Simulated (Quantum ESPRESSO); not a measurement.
# HgSe (Fm-3m) in Quantum ESPRESSO: reference runs

How does HgSe come out in PBE? The cell is run as given and disturbed.

All numbers are computed with Quantum ESPRESSO 7.5; they aren't measurements. Logs are shortened: lines on timing, memory, paths and dates and some standing lists are left out, and cuts for length are marked.

### 1 The structure

The structure is cubic, space group Fm-3m (No. 225). Conventional cell: a = 5.809 Å, b = 5.809 Å, c = 5.809 Å, α = 90.00°, β = 90.00°, γ = 90.00°. Hg (site symmetry m-3m) is surrounded by 6 Se at 2.90 Å. Se (site symmetry m-3m) is surrounded by 6 Hg at 2.90 Å.

Measurements of this composition are mostly on another form, of space group No. 216.

### 2 Single point, PBE

pw.in reads:

```
&CONTROL
  calculation = 'scf'
  prefix = 'pwscf'
  outdir = './tmp'
  pseudo_dir = './pseudo'
  tprnfor = .true.
  tstress = .true.
  disk_io = 'nowf'
/
&SYSTEM
  ibrav = 0
  nat = 2
  ntyp = 2
  ecutwfc = 60
  ecutrho = 440
  nbnd = 20
  occupations = 'smearing'
  smearing = 'fd'
  degauss = 0.00367493
/
&ELECTRONS
  conv_thr = 4d-10
  electron_maxstep = 120
  mixing_beta = 0.5
/
ATOMIC_SPECIES
Hg   200.5920 Hg_ONCV_PBE-1.0.oncvpsp.upf
Se    78.9710 Se_pbe_v1.uspp.F.UPF
CELL_PARAMETERS angstrom
   0.0000000000    2.9046120000    2.9046120000
   2.9046120000    0.0000000000    2.9046120000
   2.9046120000    2.9046120000    0.0000000000
ATOMIC_POSITIONS crystal
Hg     0.0000000000    0.0000000000    0.0000000000
Se     0.5000000000    0.5000000000    0.5000000000
K_POINTS automatic
8 8 8 0 0 0
```

Potentials or basis: SSSP 1.3 efficiency PBE.

Launch:

```bash
OMP_NUM_THREADS=1 pw.x -in pw.in > pw.out
```

pw.out:

```text
This program is part of the open-source Quantum ESPRESSO suite
     for quantum simulation of materials; please cite
[... 9 lines left out ...]
     --------------------
     sticks:   dense  smooth     PW     G-vecs:    dense   smooth      PW
     Sum        1813    1003    301                51445    20827    3479

     Using Slab Decomposition

     bravais-lattice index     =            0
     lattice parameter (alat)  =       7.7625  a.u.
     unit-cell volume          =     330.7432 (a.u.)^3
     number of atoms/cell      =            2
     number of atomic types    =            2
     number of electrons       =        26.00
     number of Kohn-Sham states=           20
     kinetic-energy cutoff     =      60.0000  Ry
     charge density cutoff     =     440.0000  Ry
     scf convergence threshold =      4.0E-10
     mixing beta               =       0.5000
     number of iterations used =            8  plain     mixing
     Exchange-correlation= SLA  PW   PBE  PBE
                           (   1   4   3   4   0   0   0)

     celldm(1)=   7.762507  celldm(2)=   0.000000  celldm(3)=   0.000000
     celldm(4)=   0.000000  celldm(5)=   0.000000  celldm(6)=   0.000000

     crystal axes: (cart. coord. in units of alat)
               a(1) = (   0.000000   0.707107   0.707107 )
               a(2) = (   0.707107   0.000000   0.707107 )
               a(3) = (   0.707107   0.707107   0.000000 )

     reciprocal axes: (cart. coord. in units 2 pi/alat)
               b(1) = ( -0.707107  0.707107  0.707107 )
               b(2) = (  0.707107 -0.707107  0.707107 )
               b(3) = (  0.707107  0.707107 -0.707107 )

     PseudoPot. # 1 for Hg read from file:
     Hg_ONCV_PBE-1.0.oncvpsp.upf
     Pseudo is Norm-conserving, Zval = 20.0
     Generated using ONCVPSP code by D. R. Hamann
     Using radial grid of 1262 points,  8 beta functions with:
                l(1) =   0
                l(2) =   0
                l(3) =   1
                l(4) =   1
                l(5) =   2
                l(6) =   2
                l(7) =   3
                l(8) =   3

     PseudoPot. # 2 for Se read from file:
     Se_pbe_v1.uspp.F.UPF
     Pseudo is Ultrasoft + core correction, Zval =  6.0
     Generated by new atomic code, or converted to UPF format
     Using radial grid of  877 points,  6 beta functions with:
                l(1) =   0
                l(2) =   0
                l(3) =   1
                l(4) =   1
                l(5) =   2
                l(6) =   2
     Q(r) pseudized with  8 coefficients,  rinner =    1.300   1.300   1.300
                                                       1.300   1.300

     atomic species   valence    mass     pseudopotential
     Hg               20.00   200.59200     Hg( 1.00)
     Se                6.00    78.97100     Se( 1.00)

     48 Sym. Ops., with inversion, found

   Cartesian axes

     site n.     atom                  positions (alat units)
         1        Hg     tau(   1) = (   0.0000000   0.0000000   0.0000000  )
         2        Se     tau(   2) = (   0.7071068   0.7071068   0.7071068  )

     number of k points=    29  Fermi-Dirac smearing, width (Ry)=  0.0037
                       cart. coord. in units 2pi/alat
        k(    1) = (   0.0000000   0.0000000   0.0000000), wk =   0.0039062
        k(    2) = (   0.0883883   0.0883883  -0.0883883), wk =   0.0312500
        k(    3) = (   0.1767767   0.1767767  -0.1767767), wk =   0.0312500
        k(    4) = (   0.2651650   0.2651650  -0.2651650), wk =   0.0312500
        k(    5) = (  -0.3535534  -0.3535534   0.3535534), wk =   0.0156250
        k(    6) = (   0.1767767   0.0000000   0.0000000), wk =   0.0234375
[... 21 lines left out ...]
        k(   28) = (  -0.7071068   0.1767767  -0.0000000), wk =   0.0468750
        k(   29) = (  -0.7071068   0.3535534   0.0000000), wk =   0.0234375

     Dense  grid:    51445 G-vectors     FFT dimensions: (  54,  54,  54)

     Smooth grid:    20827 G-vectors     FFT dimensions: (  40,  40,  40)

     Initial potential from superposition of free atoms

     starting charge      25.9999, renormalised to      26.0000
     Starting wfcs are   14 randomized atomic wfcs +    6 random wfcs

     Self-consistent Calculation

     iteration #  1     ecut=    60.00 Ry     beta= 0.50
     Davidson diagonalization with overlap
     ethr =  1.00E-02,  avg # of iterations =  6.2

     Threshold (ethr) on eigenvalues was too large:
     Diagonalizing with lowered threshold

     Davidson diagonalization with overlap
     ethr =  2.93E-04,  avg # of iterations =  4.0

     total energy              =    -353.72805264 Ry
     estimated scf accuracy    <       0.07471869 Ry

     iteration #  2     ecut=    60.00 Ry     beta= 0.50
     Davidson diagonalization with overlap
     ethr =  2.87E-04,  avg # of iterations =  2.8
[... 43 lines left out ...]
     total energy              =    -353.75258847 Ry
     estimated scf accuracy    <          1.3E-09 Ry

     iteration #  9     ecut=    60.00 Ry     beta= 0.50
     Davidson diagonalization with overlap
     ethr =  4.99E-12,  avg # of iterations =  3.6

     End of self-consistent calculation

          k = 0.0000 0.0000 0.0000 (  2637 PWs)   bands (ev):

  -104.9473 -53.2669 -53.2669 -53.2669  -3.6912   3.2530   3.2530   3.2729
     3.2729   3.2729   8.1461   8.5852   8.5852   8.5852  18.7457  18.7457
    18.7457  19.1640  19.1640  19.1640

          k = 0.0884 0.0884-0.0884 (  2634 PWs)   bands (ev):

  -104.9473 -53.2670 -53.2669 -53.2669  -3.5784   3.1814   3.1814   3.2456
     3.3047   3.3047   6.7362   8.7387   8.7387  10.0409  16.9116  17.7763
    17.7763  18.9914  19.3436  19.3436
[... 103 lines left out ...]
          k = 0.0000-0.5303 0.5303 (  2600 PWs)   bands (ev):

  -104.9473 -53.2676 -53.2674 -53.2672  -2.7879   3.0723   3.1038   3.3874
     3.5557   3.7482   5.3965   6.0341   8.1569  10.0488  15.7182  17.5356
    17.6651  19.0701  21.7963  24.2835

          k =-0.7071 0.0000 0.0000 (  2586 PWs)   bands (ev):

  -104.9473 -53.2677 -53.2673 -53.2673  -2.8816   3.0868   3.3826   3.5973
     3.5973   4.0261   5.4069   7.2809   7.2809   7.4445  15.7359  18.7159
    19.4884  19.4884  24.1246  24.4831

          k = 0.3536 0.1768 0.0000 (  2601 PWs)   bands (ev):

  -104.9473 -53.2674 -53.2671 -53.2670  -3.1072   2.8558   3.0815   3.1823
     3.4047   3.4758   5.5137   7.8071   9.0315  11.6423  14.5848  16.2703
    16.6646  18.8613  21.9999  22.1383
[... 25 lines left out ...]
          k = 0.0000-0.3536 0.5303 (  2597 PWs)   bands (ev):

  -104.9473 -53.2675 -53.2674 -53.2672  -2.7775   2.9006   3.0813   3.2338
     3.5349   3.6413   5.1738   6.6807   8.1047  11.6609  14.5801  16.7467
    16.9025  20.6762  20.7666  23.7484

          k =-0.7071 0.1768-0.0000 (  2590 PWs)   bands (ev):

  -104.9473 -53.2676 -53.2673 -53.2673  -2.8264   3.1205   3.1944   3.4553
     3.5974   3.9338   5.7359   6.0953   7.0357   9.6426  16.0021  17.4185
    18.0836  20.0659  22.7825  24.0903

          k =-0.7071 0.3536 0.0000 (  2580 PWs)   bands (ev):

  -104.9473 -53.2675 -53.2675 -53.2673  -2.7684   2.9647   3.2421   3.2421
     3.5974   3.8801   5.7802   6.4189   6.4189  11.5286  15.2155  16.8703
    16.8703  21.3798  21.3798  24.0570

     the Fermi energy is     9.6221 ev

!    total energy              =    -353.75258847 Ry
     estimated scf accuracy    <          8.2E-12 Ry
     smearing contrib. (-TS)   =      -0.00081939 Ry
     internal energy E=F+TS    =    -353.75176908 Ry

     The total energy is F=E-TS. E is the sum of the following terms:
     one-electron contribution =    -189.66310571 Ry
     hartree contribution      =      98.95576164 Ry
     xc contribution           =     -57.12638727 Ry
     ewald contribution        =    -205.91803774 Ry

     convergence has been achieved in   9 iterations

     Forces acting on atoms (cartesian axes, Ry/au):

     atom    1 type  1   force =     0.00000000    0.00000000   -0.00000000
     atom    2 type  2   force =     0.00000000   -0.00000000   -0.00000000

     Total force =     0.000000     Total SCF correction =     0.000000

     Computing stress (Cartesian axis) and pressure

          total   stress  (Ry/bohr**3)                   (kbar)     P=       -6.27
  -0.00004262  -0.00000000   0.00000000           -6.27       -0.00        0.00
  -0.00000000  -0.00004262   0.00000000           -0.00       -6.27        0.00
   0.00000000   0.00000000  -0.00004262            0.00        0.00       -6.27

=------------------------------------------------------------------------------=
   JOB DONE.
=------------------------------------------------------------------------------=
```

Run time: 59 s. Hardware: 1 thread of Intel Xeon Platinum 8259CL at 2.50GHz (Skylake/Cascade Lake), shared host; peak memory 0.27 GiB.

Results:

```
Free energy            : -4813.0492 eV
Pressure               : -0.6 GPa
Band gap on the k mesh : none (metal or under the smearing width)
```

The run has no spin-orbit coupling, so splittings on Hg are missing.

### 3 Single point, PBE (atoms moved at random, drawn with an rms of 0.05 Å)

Changes to pw.in since step 2:

```diff
@@ -33,4 +33,4 @@
 ATOMIC_POSITIONS crystal
-Hg     0.0000000000    0.0000000000    0.0000000000
-Se     0.5000000000    0.5000000000    0.5000000000
+Hg    -0.0127560000    0.0059270000    0.0115970000
+Se     0.4977170000    0.4954120000    0.5124020000
 K_POINTS automatic
```

Potentials or basis: SSSP 1.3 efficiency PBE.

Launch:

```bash
OMP_NUM_THREADS=1 pw.x -in pw.in > pw.out
```

pw.out:

```text
This program is part of the open-source Quantum ESPRESSO suite
     for quantum simulation of materials; please cite
[... 6 lines left out ...]
     --------------------
     sticks:   dense  smooth     PW     G-vecs:    dense   smooth      PW
     Sum        1813    1003    301                51445    20827    3479

     Using Slab Decomposition

     bravais-lattice index     =            0
     lattice parameter (alat)  =       7.7625  a.u.
     unit-cell volume          =     330.7432 (a.u.)^3
     number of atoms/cell      =            2
     number of atomic types    =            2
     number of electrons       =        26.00
     number of Kohn-Sham states=           20
     kinetic-energy cutoff     =      60.0000  Ry
     charge density cutoff     =     440.0000  Ry
     scf convergence threshold =      4.0E-10
     mixing beta               =       0.5000
     number of iterations used =            8  plain     mixing
     Exchange-correlation= SLA  PW   PBE  PBE
                           (   1   4   3   4   0   0   0)

     celldm(1)=   7.762507  celldm(2)=   0.000000  celldm(3)=   0.000000
     celldm(4)=   0.000000  celldm(5)=   0.000000  celldm(6)=   0.000000

     crystal axes: (cart. coord. in units of alat)
               a(1) = (   0.000000   0.707107   0.707107 )
               a(2) = (   0.707107   0.000000   0.707107 )
               a(3) = (   0.707107   0.707107   0.000000 )

[... 52 lines left out ...]

     Initial potential from superposition of free atoms

     starting charge      25.9999, renormalised to      26.0000
     Starting wfcs are   14 randomized atomic wfcs +    6 random wfcs

     Self-consistent Calculation

     iteration #  1     ecut=    60.00 Ry     beta= 0.50
     Davidson diagonalization with overlap
     ethr =  1.00E-02,  avg # of iterations =  6.7

     Threshold (ethr) on eigenvalues was too large:
     Diagonalizing with lowered threshold

     Davidson diagonalization with overlap
     ethr =  2.94E-04,  avg # of iterations =  3.7

     total energy              =    -353.72798310 Ry
     estimated scf accuracy    <       0.07470361 Ry
[... 12 lines left out ...]
     total energy              =    -353.75237410 Ry
     estimated scf accuracy    <       0.00065940 Ry

     iteration #  4     ecut=    60.00 Ry     beta= 0.50
     Davidson diagonalization with overlap
     c_bands:  2 eigenvalues not converged
     c_bands:  1 eigenvalues not converged
     ethr =  2.54E-06,  avg # of iterations =  7.2

     total energy              =    -353.75247062 Ry
     estimated scf accuracy    <       0.00002521 Ry

     iteration #  5     ecut=    60.00 Ry     beta= 0.50
     Davidson diagonalization with overlap
     ethr =  9.70E-08,  avg # of iterations =  6.7
[... 25 lines left out ...]
     iteration #  9     ecut=    60.00 Ry     beta= 0.50
     Davidson diagonalization with overlap
     ethr =  4.41E-12,  avg # of iterations =  2.9

     End of self-consistent calculation

     Number of k-points >= 100: set verbosity='high' to print the bands.

     the Fermi energy is     9.6209 ev

!    total energy              =    -353.75249333 Ry
     estimated scf accuracy    <          3.8E-11 Ry
     smearing contrib. (-TS)   =      -0.00081847 Ry
     internal energy E=F+TS    =    -353.75167485 Ry

     The total energy is F=E-TS. E is the sum of the following terms:
     one-electron contribution =    -189.68168187 Ry
     hartree contribution      =      98.96475733 Ry
     xc contribution           =     -57.12685210 Ry
     ewald contribution        =    -205.90789822 Ry

     convergence has been achieved in   9 iterations

     Forces acting on atoms (cartesian axes, Ry/au):

     atom    1 type  1   force =    -0.00151611    0.00176704   -0.00000664
     atom    2 type  2   force =     0.00151611   -0.00176704    0.00000664

     Total force =     0.003293     Total SCF correction =     0.000000

     Computing stress (Cartesian axis) and pressure

          total   stress  (Ry/bohr**3)                   (kbar)     P=       -5.90
  -0.00003940   0.00000060  -0.00000000           -5.80        0.09       -0.00
   0.00000060  -0.00003823   0.00000000            0.09       -5.62        0.00
  -0.00000000   0.00000000  -0.00004276           -0.00        0.00       -6.29

=------------------------------------------------------------------------------=
   JOB DONE.
=------------------------------------------------------------------------------=
```

It took 7 min on 1 thread of Intel Xeon Platinum 8259CL at 2.50GHz (Skylake/Cascade Lake), shared host; peak memory 0.45 GiB.

Results:

* Free energy: -4813.0479 eV
* Pressure: -0.6 GPa
* Largest force: 0.060 eV/Å
* Band gap on the k mesh: none (metal or under the smearing width)

Forces in eV/Å, atoms in the order of the input:
```
Hg  -0.039  0.045  0.000
Se   0.039 -0.045  0.000
```

Levels at points of the mesh, in eV from the Fermi level:
```
             k point  band 9  band 10  band 11  band 12  band 13  band 14  band 15  band 16  band 17  band 18
  (0.00, 0.00, 0.00)   -6.35    -6.35    -1.48    -1.03    -1.03    -1.03     9.07     9.08     9.13     9.54
 (0.00, 0.00, -0.50)   -6.11    -6.11    -5.11     0.10     0.10     2.80     4.24     5.09     5.10    11.32
(0.00, -0.50, -0.50)   -6.02    -5.60    -4.22    -2.36    -2.34    -2.15     6.11     9.10     9.87     9.87
  (0.50, 0.50, 0.50)   -6.11    -6.11    -5.11     0.10     0.10     2.80     4.24     5.09     5.10    11.32
 (-0.50, 0.00, 0.00)   -6.11    -6.11    -5.10     0.10     0.10     2.79     4.24     5.09     5.09    11.31
 (0.00, -0.50, 0.00)   -6.11    -6.11    -5.10     0.10     0.10     2.79     4.24     5.09     5.09    11.31
(-0.50, 0.00, -0.50)   -6.02    -5.60    -4.22    -2.36    -2.34    -2.15     6.11     9.10     9.87     9.87
(-0.50, -0.50, 0.00)   -6.02    -5.60    -4.21    -2.37    -2.34    -2.14     6.11     9.10     9.87     9.88
```

Spin-orbit coupling is left out, which matters for the levels of Hg.
